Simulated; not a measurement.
**K2S (Fm-3m): how the settings move a single-point run**

Question: which choices in the input matter for K2S (Fm-3m)?

Program: an electronic-structure code. Level of theory: reference: DFT PBE, scalar-relativistic, plane waves, PAW. These are calculated values, not measurements.

2 further runs of the same task are left out: 2 that didn't finish. Runs told in other sessions of the task aren't counted.

## 1. Starting point

It takes space group Fm-3m (No. 225, cubic). The conventional cell has a = 7.391 Å, b = 7.391 Å, c = 7.391 Å, α = 90.00°, β = 90.00°, γ = 90.00°. K (site symmetry -43m) is surrounded by 4 S at 3.20 Å. Around S (site symmetry m-3m) lie 8 K at 3.20 Å.

As a file:

```
K S
1.0
     0.00000    3.69550    3.69550
     3.69550    0.00000    3.69550
     3.69550    3.69550    0.00000
K S
2 1
Direct
  0.25000 0.25000 0.25000
  0.75000 0.75000 0.75000
  0.00000 0.00000 0.00000
```

## 2. Reference

Contents of input.yaml:

```yaml
crystal:
  lattice:
    - [0.0, 3.6954997636, 3.6954997636]
    - [3.6954997636, 0.0, 3.6954997636]
    - [3.6954997636, 3.6954997636, 0.0]
  atoms:
    - { symbol: K, position: [0.25, 0.25, 0.25] }
    - { symbol: K, position: [0.75, 0.75, 0.75] }
    - { symbol: S, position: [0.0, 0.0, 0.0] }
basis:
  ecutwfc: 420
  ecutrho_ratio: 4
kpoints:
  mp_grid: { grid: [6, 6, 6] }
hamiltonian:
  xc: pbe
scf:
  occupations: { method: gaussian, width: 0.05 }
output:
  forces: true
  stress: true
  eigenvalues: true
```

Started as:

```console
$ dft run input.yaml --threads 4 --pin off --max-ram 8192MiB --backend cpu --events-out ev --progress --plain --runs-dir out
```

The main lines of its log:

```text
[...]
Basis set: ecut = 420 eV, 1989 PW (Γ), exchange–correlation on 72×72×72 points (8 copies of the dense FFT grid, shifted against one another)
[...]
k-points: 16 of 216
[...]
SCF iter   1: F=—  HF=-3980.855555 eV  |F-HF|=—  |Δ(HF+E_count)|=         —  Δρ=5.98e-4  dr2=7.73e-4  ethr=1.77e-3  ⟨swp⟩=5.7  Hψ=1375  notcnv=0
preconditioner: auto → none  [insulator: Δε(μ)=2.413 eV  Ē_g=14.048 eV  σ=0.050 eV  W_gap=1.00  n_scr=14 (ndim 8)  ℏωp=16.5 eV  f_vac=0.137  D(μ)=0.00/eV (n_scr^D=0)  ε∞_Penn≈2.4]
SCF iter   2: F=—  HF=-3980.854446 eV  |F-HF|=—  |Δ(HF+E_count)|=   1.11e-3  Δρ=4.61e-4  dr2=3.61e-4  ethr=3.22e-6  ⟨swp⟩=2.0  Hψ=575  notcnv=0
[...]
SCF iter   5: F=—  HF=-3980.854361 eV  |F-HF|=—  |Δ(HF+E_count)|=   2.60e-6  Δρ=4.12e-5  dr2=2.04e-6  ethr=4.49e-8  ⟨swp⟩=2.0  Hψ=292  notcnv=0
SCF iter   6: F=-3980.854360 eV  HF=-3980.854360 eV  |F-HF|=2.25e-8  |Δ(HF+E_count)|=   5.57e-7  Δρ=5.70e-6  dr2=3.26e-8  ethr=4.17e-10  ⟨swp⟩=3.2  Hψ=1087  notcnv=0
[...]
SCF converged after 6 iterations
Free energy (F): -3980.854360 eV
[...]
E sigma→0 (E₀):  -3980.854360 eV
Fermi energy:    3.849334 eV
[...]
  P = ⅓ Tr σ = 0.5651 GPa (5.651 kbar)
[...]
```

Wall time 0.58 s (4 threads of Arm Neoverse V1, shared host); peak memory 0.34 GiB.

## 3. Changing settings: n_extra_bands 2

Changes to input.yaml since step 2:

```diff
@@ -18,2 +18,3 @@
   occupations: { method: gaussian, width: 0.05 }
+  n_extra_bands: 2
 output:
@@ -21,2 +22 @@
   stress: true
-  eigenvalues: true
```

Started as:

```console
$ dft run input.yaml --threads 4 --pin off --max-ram 8192MiB --backend cpu --events-out ev --progress --plain --runs-dir out
```

The log of the run, shortened:

```text
Warning: RAYON_NUM_THREADS=4 ignored (pool sized by the plan → 4); use --threads N
scf.n_extra_bands = 2 over 12 filled bands (N_el = 24.0): the run solves 14 bands
[...]
Pseudopotentials: kind: paw
Pseudopotential: K, paw, valence charge 9, recommended cutoff 420 eV (normal), K.paw
Pseudopotential: S, paw, valence charge 6, recommended cutoff 420 eV (normal), S.paw
Functional definition: PBE
[...]
Crystal: 3 atoms, lattice volume = 100.937 Å³
Basis set: ecut = 420 eV, 1989 PW (Γ), exchange–correlation on 72×72×72 points (8 copies of the dense FFT grid, shifted against one another)
Bands: 14, of which v1, the nominal top of the filled ones, is band 12 counted from 1 (11 counted from 0)
Symmetry: 48 space group operations
Space group: Fm-3m (ITA 225), of the structure as read, at distance tolerance 4.7e-5 Å
k-points: 16 of 216
[...]
SCF iter   1: F=—  HF=-3980.855758 eV  |F-HF|=—  |Δ(HF+E_count)|=         —  Δρ=6.02e-4  dr2=7.59e-4  ethr=1.77e-3  ⟨swp⟩=5.5  Hψ=1235  notcnv=0
[...]
SCF iter   6: F=-3980.854360 eV  HF=-3980.854360 eV  |F-HF|=7.35e-9  |Δ(HF+E_count)|=   5.86e-7  Δρ=1.36e-6  dr2=1.55e-9  ethr=4.17e-10  ⟨swp⟩=3.0  Hψ=1065  notcnv=0
[...]
SCF converged after 6 iterations
Free energy (F): -3980.854360 eV
[...]
E sigma→0 (E₀):  -3980.854360 eV
Fermi energy:    3.849428 eV
[...]
--- Forces (eV/Å), atoms counted from 1 ---
  atom   1  K      0.00000000    -0.00000000     0.00000000
  atom   2  K     -0.00000000    -0.00000000     0.00000000
  atom   3  S     -0.00000000     0.00000000    -0.00000000
[...]
--- Stress (GPa, compression-positive) ---
        0.565144      -0.000000       0.000000
        0.000000       0.565144       0.000000
        0.000000       0.000000       0.565144
  P = ⅓ Tr σ = 0.5651 GPa (5.651 kbar)
```

Wall time 0.56 s (4 threads of Arm Neoverse V1, shared host); peak memory 0.34 GiB.

Energy and cycle count are those of the reference, so the change (band count) left the result and the number of cycles as they were.

## 4. Changed: xc lda, occupations.method methfessel_paxton, occupations.width 0.025, spin_polarized true

Changes to input.yaml since step 2:

```diff
@@ -15,5 +15,5 @@
 hamiltonian:
-  xc: pbe
+  xc: lda
 scf:
-  occupations: { method: gaussian, width: 0.05 }
+  occupations: { method: methfessel_paxton, width: 0.025 }
 output:
@@ -21,2 +21,3 @@
   stress: true
-  eigenvalues: true
+magnetization:
+  spin_polarized: true
```

Started as:

```console
$ dft run input.yaml --threads 4 --pin off --max-ram 8192MiB --backend cpu --events-out ev --progress --plain --runs-dir out
```

The log of the run, shortened:

```text
Warning: RAYON_NUM_THREADS=4 ignored (pool sized by the plan → 4); use --threads N
[...]
[... 3 set-up lines as earlier in the session ...]
Functional definition: SPW92
[...]
Crystal: 3 atoms, lattice volume = 100.937 Å³
Basis set: ecut = 420 eV, 1989 PW (Γ)
Bands: 16, of which v1, the nominal top of the filled ones, is band 12 counted from 1 (11 counted from 0)
[... 2 set-up lines as earlier in the session ...]
k-points: 16 of 216
[...]
SCF iter   1: F=—  HF=-3865.383057 eV  |F-HF|=—  |Δ(HF+E_count)|=         —  Δρ=1.03e-2 (↑9.84e-3 ↓1.03e-2)  dr2=5.41e-1  dr2_m=1.13e-3  M=0.139 μB ∫|m|=0.139 μB  ethr=2.33e-3  ⟨swp⟩=1.0  Hψ=1860  notcnv=0
[...]
Magnetization: 0.0000 μB (12.0000 up, 12.0000 down)
Absolute magnetization: 0.0000 μB (∫|ρ↑−ρ↓|)
Spin contamination: 0.0000 ħ² per cell (⟨S²⟩ above its minimum at these occupations)
Per-site moments (μB) at R_I (Å): [(0.0, 1.3201636284197575), (0.0, 1.3201636284197573), (0.0, 1.3201636284197573)]
Free energy (F): -3865.400298 eV
[...]
E sigma→0 (E₀):  -3865.400298 eV
Fermi energy:    3.405597 eV
Step filling:    the computed levels leave a gap of 2.1191 eV = 84.8 smearing widths at the electron count; against every level under it full and every level over it empty, smearing changes F+E_penalty+E_count by +0.00e0 meV and its σ→0 estimate by +0.00e0 meV
[...]
--- Forces (eV/Å), atoms counted from 1 ---
  atom   1  K     -0.00000000    -0.00000000     0.00000000
  atom   2  K     -0.00000000    -0.00000000    -0.00000000
  atom   3  S     -0.00000000     0.00000000     0.00000000
[...]
--- Stress (GPa, compression-positive) ---
       -1.617409       0.000000       0.000000
        0.000000      -1.617409       0.000000
       -0.000000      -0.000000      -1.617409
  P = ⅓ Tr σ = -1.6174 GPa (-16.174 kbar)
```

Run time: 0.9 s. Hardware: 4 threads of Arm Neoverse V1, shared host; peak memory 0.34 GiB.

A change of functional puts the total energy on another scale; the pressure goes from 0.6 to -1.6 GPa and the gap on the mesh goes from 2.40 to 2.12 eV. The smearing and spin polarisation changed too.

## 5. Side by side

```
                                                                                          run     ending   energy change  pressure (GPa)  gap (eV)  force (eV/Å)  cycles    time
                                                                                    reference  converged               0             0.6      2.40          0.00       6  0.58 s
                                                                           1: n_extra_bands 2  converged    0.0 meV/atom             0.6      2.40          0.00       6  0.56 s
2: xc lda, occupations.method methfessel_paxton, occupations.width 0.025, spin_polarized true  converged  not comparable            -1.6      2.12          0.00       9   0.9 s
```

Residual by cycle in the longest SCF loop of each run; runs are numbered as in the table. The quantity is the density residual dr2, in eV.

```
cycle  reference   run 1    run 2
    1     7.7e-4  7.6e-4    0.541
    2     3.6e-4  3.3e-4    0.563
    3     1.9e-5  1.7e-5    0.195
    4     1.1e-5  6.5e-6   0.0785
    5     2.0e-6  1.7e-6  0.00119
    6     3.3e-8  1.6e-9   1.8e-4
    7          -       -   5.5e-6
    8          -       -   7.7e-8
    9          -       -   1.0e-9
```

«n_extra_bands 2» leaves the energy as it was. The pressure spans -1.6 to 0.6 GPa over the reference and the converged variants. The gap spans 2.12 to 2.40 eV over the reference and the converged variants.

The gaps are Kohn-Sham values of a semilocal functional, not quasiparticle or optical gaps. Such gaps usually fall short of the measured ones.
